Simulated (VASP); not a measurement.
# Li3As (P6_3/mmc) in VASP: further runs

Runs on Li3As. Level: PBE+D3(BJ). Tasks: single point, relaxation of cell and atoms.

Program: VASP 6.6.1. These are calculated values, not measurements. Logs are shortened: lines on timing, memory, paths and dates and some standing lists are left out, and cuts for length are marked.

## Step 1: The structure

The structure is hexagonal, space group P6_3/mmc (No. 194). The conventional cell has a = 4.250 Å, b = 4.250 Å, c = 7.553 Å, α = 90.00°, β = 90.00°, γ = 120.00°. Around Li (site symmetry -6m2) lie 3 As at 2.45 Å and 6 Li at 2.75 Å. Around Li (site symmetry 3m) lie 7 Li at 2.49 to 2.77 Å and 4 As at 2.53 to 2.75 Å. Around As (site symmetry -6m2) lie 11 Li at 2.45 to 2.75 Å.

The cell comes from a database or a generator and needn't be the stable form of this composition.

## Step 2: Single point, PBE+D3(BJ)

Input file INCAR:

```
SYSTEM = Li3As
ALGO = Normal
EDIFF = 1E-7
ENCUT = 520
GGA = PE
ISIF = 2
ISMEAR = 0
IVDW = 12
LASPH = .TRUE.
LCHARG = .FALSE.
LREAL = .FALSE.
LWAVE = .FALSE.
NBANDS = 24
NELM = 100
PREC = Accurate
SIGMA = 0.02
```

Input file KPOINTS:

```
k-points
0
G
  9 9 4
  0 0 0
```

Input file POSCAR:

```
Li3As
1.0
    4.2495890338      0.0000000000      0.0000000000
   -2.1247945169      3.6802520589      0.0000000000
    0.0000000000      0.0000000000      7.5529708395
Li As
6 2
Direct
    0.0000000000      0.0000000000      0.2500000000
    0.0000000000      0.0000000000      0.7500000000
    0.3333333333      0.6666666667      0.5851671817
    0.6666666667      0.3333333333      0.0851671817
    0.6666666667      0.3333333333      0.4148328183
    0.3333333333      0.6666666667      0.9148328183
    0.3333333333      0.6666666667      0.2500000000
    0.6666666667      0.3333333333      0.7500000000
```

Potentials or basis: VASP PAW PBE potentials, release 64 (Li_sv, As).

Launch:

```bash
$ cat potpaw_PBE.64/Li_sv/POTCAR potpaw_PBE.64/As/POTCAR > POTCAR
$ mpirun -np 1 vasp_std > vasp.out
```

OUTCAR:

```text
SYSTEM = Li3As
   EDIFF = 1E-7
   ENCUT = 520
   GGA = PE
   ISIF = 2
   ISMEAR = 0
   IVDW = 12
   LASPH = .TRUE.
   LREAL = .FALSE.
   NELM = 100
   PREC = Accurate
 IVDW          = 12

 ion  position               nearest neighbor table
   1  0.000  0.000  0.250-   7 2.45   7 2.45   7 2.45
   2  0.000  0.000  0.750-   8 2.45   8 2.45   8 2.45
   3  0.333  0.667  0.585-   6 2.49   7 2.53   8 2.75   8 2.75   8 2.75
   4  0.667  0.333  0.085-   5 2.49   8 2.53   7 2.75   7 2.75   7 2.75
   5  0.667  0.333  0.415-   4 2.49   8 2.53   7 2.75   7 2.75   7 2.75
   6  0.333  0.667  0.915-   3 2.49   7 2.53   8 2.75   8 2.75   8 2.75
   7  0.333  0.667  0.250-   1 2.45   1 2.45   1 2.45   6 2.53   3 2.53   4 2.75   5 2.75   4 2.75
                             5 2.75   4 2.75   5 2.75
   8  0.667  0.333  0.750-   2 2.45   2 2.45   2 2.45   5 2.53   4 2.53   6 2.75   3 2.75   6 2.75
                             3 2.75   6 2.75   3 2.75

  LATTYP: Found a hexagonal cell.
 ALAT       =     4.2495890338
 C/A-ratio  =     1.7773414745

  Lattice vectors:

 A1 = (   4.2495890338,   0.0000000000,   0.0000000000)
 A2 = (  -2.1247945169,   3.6802520589,   0.0000000000)
 A3 = (   0.0000000000,   0.0000000000,   7.5529708395)

Analysis of symmetry for initial positions (statically):
=====================================================================
 Subroutine PRICEL returns:
 Original cell was already a primitive cell.

 Routine SETGRP: Setting up the symmetry group for a
 hexagonal supercell.

 Subroutine GETGRP returns: Found 24 space group operations
 (whereof 12 operations were pure point group operations)
 out of a pool of 24 trial point group operations.

The static configuration has the point symmetry D_3d.
 The point group associated with its full space group is D_6h.

Analysis of symmetry for dynamics (positions and initial velocities):
=====================================================================
 Subroutine PRICEL returns:
 Original cell was already a primitive cell.

 Routine SETGRP: Setting up the symmetry group for a
 hexagonal supercell.

 Subroutine GETGRP returns: Found 24 space group operations
 (whereof 12 operations were pure point group operations)
 out of a pool of 24 trial point group operations.

The dynamic configuration has the point symmetry D_3d.
 The point group associated with its full space group is D_6h.

 Subroutine INISYM returns: Found 24 space group operations
 (whereof 12 operations are pure point group operations),
 and found     1 'primitive' translations

----------------------------------------------------------------------------------------

                                     Primitive cell

  volume of cell :     118.1251

  direct lattice vectors                    reciprocal lattice vectors
     4.249589034  0.000000000  0.000000000     0.235316872  0.135860260  0.000000000
    -2.124794517  3.680252059  0.000000000     0.000000000  0.271720519  0.000000000
     0.000000000  0.000000000  7.552970840     0.000000000  0.000000000  0.132398234

  length of vectors
     4.249589034  4.249589034  7.552970840     0.271720519  0.271720519  0.132398234

  position of ions in fractional coordinates (direct lattice)
     0.000000000  0.000000000  0.250000000
     0.000000000  0.000000000  0.750000000
     0.333333333  0.666666667  0.585167182
     0.666666667  0.333333333  0.085167182
     0.666666667  0.333333333  0.414832818
     0.333333333  0.666666667  0.914832818
     0.333333333  0.666666667  0.250000000
     0.666666667  0.333333333  0.750000000

  ion indices of the primitive-cell ions
   primitive index   ion index
                 1           1
                 2           2
                 3           3
                 4           4
                 5           5
                 6           6
                 7           7
                 8           8

----------------------------------------------------------------------------------------

 KPOINTS: k-points

Automatic generation of k-mesh.
 Grid dimensions read from file:
 generate k-points for:    9    9    4

 Generating k-lattice:

  Cartesian coordinates                     Fractional coordinates (reciprocal lattice)
     0.026146319  0.015095584  0.000000000     0.111111111 -0.000000000  0.000000000
     0.000000000  0.030191169  0.000000000     0.000000000  0.111111111  0.000000000
     0.000000000  0.000000000  0.033099558     0.000000000  0.000000000  0.250000000

  Length of vectors
     0.030191169  0.030191169  0.033099558

  Shift w.r.t. Gamma in fractional coordinates (k-lattice)
     0.000000000  0.000000000  0.000000000

 Subroutine IBZKPT returns following result:
 ===========================================

 Found     36 irreducible k-points:

 Following reciprocal coordinates:
            Coordinates               Weight
  0.000000  0.000000  0.000000      1.000000
  0.111111  0.000000  0.000000      6.000000
  0.222222  0.000000  0.000000      6.000000
  0.333333  0.000000  0.000000      6.000000
  0.444444  0.000000  0.000000      6.000000
  0.111111  0.111111  0.000000      6.000000
[... 16 lines left out ...]
  0.333333  0.222222  0.250000     24.000000
  0.333333  0.333333  0.250000      4.000000
 [... further k-points ...]
   k-points           NKPTS =     36   k-points in BZ     NKDIM =     36   number of bands    NBANDS=     24
   number of dos      NEDOS =    301   number of ions     NIONS =      8
   total plane-waves  NPLWV =  57344
   dimension x,y,z NGX =    32 NGY =   32 NGZ =   56
   dimension x,y,z NGXF=    64 NGYF=   64 NGZF=  112
   ions per type =               6   2
   NGX,Y,Z   is equivalent  to a cutoff of  12.52, 12.52, 12.33 a.u.
   NGXF,Y,Z  is equivalent  to a cutoff of  25.04, 25.04, 24.65 a.u.
 SYSTEM =  Li3As
   PREC   = accura    normal or accurate (medium, high low for compatibility)
   ISTART =      0    job   : 0-new  1-cont  2-samecut
   ICHARG =      2    charge: 1-file 2-atom 10-const
   ISPIN  =      1    spin polarized calculation?
   LNONCOLLINEAR =      F non collinear calculations
   LSORBIT =      F    spin-orbit coupling
   LASPH  =      T    aspherical Exc in radial PAW
   ENCUT  =  520.0 eV  38.22 Ry    6.18 a.u.   7.90  7.90 14.04*2*pi/ulx,y,z
   NELM   =    100;   NELMIN=  2; NELMDL= -5     # of ELM steps
   EDIFF  = 0.1E-06   stopping-criterion for ELM
   LREAL  =      F    real-space projection
   EDIFFG = 0.1E-05   stopping-criterion for IOM
   NSW    =      0    number of steps for IOM
   IBRION =     -1    ionic relax: 0-MD 1-quasi-New 2-CG
   NFREE  =      0    steps in history (QN), initial steepest desc. (CG)
   ISIF   =      2    stress and relaxation
   ISYM   =      2    0-nonsym 1-usesym 2-fastsym
   POTIM  = 0.5000    time-step for ionic-motion
   TEBEG  =    0.0;   TEEND  =   0.0 temperature during run
   PSTRESS=    0.0 pullay stress
   NELECT =      28.0000    total number of electrons
   NUPDOWN=      -1.0000    fix difference up-down
   EMIN   =  10.00;   EMAX   =-10.00  energy-range for DOS
   EFERMI =   0.00;   METHOD = LEGACY
   ISMEAR =     0;   SIGMA  =   0.02  broadening in eV -4-tet -1-fermi 0-gaus
   EFERMI_NEDOS =   21; number of points for ismear=-14 and -15
   IALGO  =     38    algorithm
   IMIX   =      4    mixing-type and parameters
     AMIX     =   0.40;   BMIX     =  1.00
     AMIX_MAG =   1.60;   BMIX_MAG =  1.00
  volume/ion in A,a.u.               =      14.77        99.64
  Fermi-wavevector in a.u.,A,eV,Ry     =   1.013165  1.914604 13.966419  1.026503
  Thomas-Fermi vector in A             =   2.146317
   LORBIT       =      0    0 simple, 1 ext, 2 COOP (PROOUT), +10 PAW based schemes
   GGA     = PE    functional components
   LHFCALC =     F    Hartree Fock is set to
   AEXX    =    0.0000 exact exchange contribution
   IVDW    =    12    specifies the selected vdW correction
   LEPSILON=     F    determine dielectric tensor
   LRPA    =     F    only Hartree local field effects (RPA)
 non-spin polarized calculation
 Gauss-broadening in eV      SIGMA  =   0.02
  energy-cutoff  :      520.00
  volume of cell :      118.13
 maximum number of plane-waves:      3222
 NGX is ok and might be reduce to    32
   NGX = 15   NGY = 15   NGZ = 29

 number of electron      28.0000018 magnetization

 Free energy of the ion-electron system (eV)
  ---------------------------------------------------
  ext. energy  EPLUGINS =         0.00000000
  ---------------------------------------------------
  free energy    TOTEN  =       -26.44998581 eV

  energy without entropy =      -26.44998581  energy(sigma->0) =      -26.44998581

 E-fermi :   2.8757     XC(G=0):  -8.7509

 val. band max:        2.6582552204   @ k =   0.0000   0.0000   0.0000
 cond. band min:       3.1633408066   @ k =   0.3333   0.3333   0.0000
 fundamental gap:      0.5050855862
 Fermi energy:         2.8757344676

 k-point     1 :       0.0000    0.0000    0.0000
  band No.  band energies     occupation
      1     -43.0136      2.00000
      2     -42.9853      2.00000
      3     -42.9853      2.00000
      4     -42.9576      2.00000
      5     -42.7281      2.00000
      6     -42.7279      2.00000
[... 16 lines left out ...]
     23       8.3040      0.00000
     24       8.6522      0.00000

 k-point     2 :       0.1111    0.0000    0.0000
  band No.  band energies     occupation
      1     -43.0127      2.00000
      2     -42.9859      2.00000
      3     -42.9845      2.00000
      4     -42.9583      2.00000
      5     -42.7282      2.00000
      6     -42.7280      2.00000
[... 16 lines left out ...]
     23       7.8652      0.00000
     24       8.5149      0.00000
[... 565 lines left out ...]
     23      10.2297      0.00000
     24      10.7389      0.00000

 k-point    24 :       0.3333    0.3333    0.2500
  band No.  band energies     occupation
      1     -42.9976      2.00000
      2     -42.9976      2.00000
      3     -42.9713      2.00000
      4     -42.9713      2.00000
      5     -42.7295      2.00000
      6     -42.7292      2.00000
[... 16 lines left out ...]
     23      10.0210      0.00000
     24      10.3572      0.00000

 [... further k-points ...]

------------------------ aborting loop because EDIFF is reached ----------------------------------------

 Edisp (eV)   -2.41214

 E8    (eV) :    -1.0062

  FORCE on cell =-STRESS in cart. coord.  units (eV):
  Direction    XX          YY          ZZ          XY          YZ          ZX
  --------------------------------------------------------------------------------------
  -------------------------------------------------------------------------------------
  Total       0.01575     0.01575     0.00235     0.00000     0.00000     0.00000
  in kB       0.21362     0.21362     0.03184     0.00000     0.00000     0.00000
  external pressure =        0.15 kB  Pullay stress =        0.00 kB

 VOLUME and BASIS-vectors are now :
 -----------------------------------------------------------------------------
  energy-cutoff  :      520.00
  volume of cell :      118.13
      direct lattice vectors                 reciprocal lattice vectors
     4.249589034  0.000000000  0.000000000     0.235316872  0.135860260  0.000000000
    -2.124794517  3.680252059  0.000000000     0.000000000  0.271720519  0.000000000
     0.000000000  0.000000000  7.552970840     0.000000000  0.000000000  0.132398234

 POSITION                                       TOTAL-FORCE (eV/Angst)
 -----------------------------------------------------------------------------------
      0.00000      0.00000      1.88824        -0.000000     -0.000000     -0.000000
      0.00000      0.00000      5.66473        -0.000000      0.000000     -0.000000
     -0.00000      2.45350      4.41975         0.000000     -0.000000      0.001268
      2.12479      1.22675      0.64327        -0.000000     -0.000000      0.001268
      2.12479      1.22675      3.13322        -0.000000      0.000000     -0.001268
     -0.00000      2.45350      6.90971         0.000000      0.000000     -0.001268
     -0.00000      2.45350      1.88824         0.000000     -0.000000     -0.000000
      2.12479      1.22675      5.66473        -0.000000      0.000000     -0.000000
 -----------------------------------------------------------------------------------
    total drift:                               -0.000000      0.000000     -0.000000

  FREE ENERGIE OF THE ION-ELECTRON SYSTEM (eV)
  ---------------------------------------------------
  free  energy   TOTEN  =       -28.8621261799 eV

  energy  without entropy=      -28.8621261799  energy(sigma->0) =      -28.86212618
```

Wall time 41 s (1 thread of Intel Xeon 6975P-C (Granite Rapids), shared host); peak memory 0.27 GiB.

Results:

| Property | Result |
| --- | --- |
| Free energy | -28.8621 eV |
| Band gap on the k mesh | 0.50 eV, indirect (least direct gap 2.10 eV) |
| Dispersion energy per atom | -0.302 eV |

Caveat: the cutoff is under 1.25 times the usual one of these potentials, so pressure, stress and relaxed cells hold a basis-set (Pulay) error; an odd mesh through Γ misses points on the zone boundary, where band edges often lie.

(Continued in part 2 of 2.)
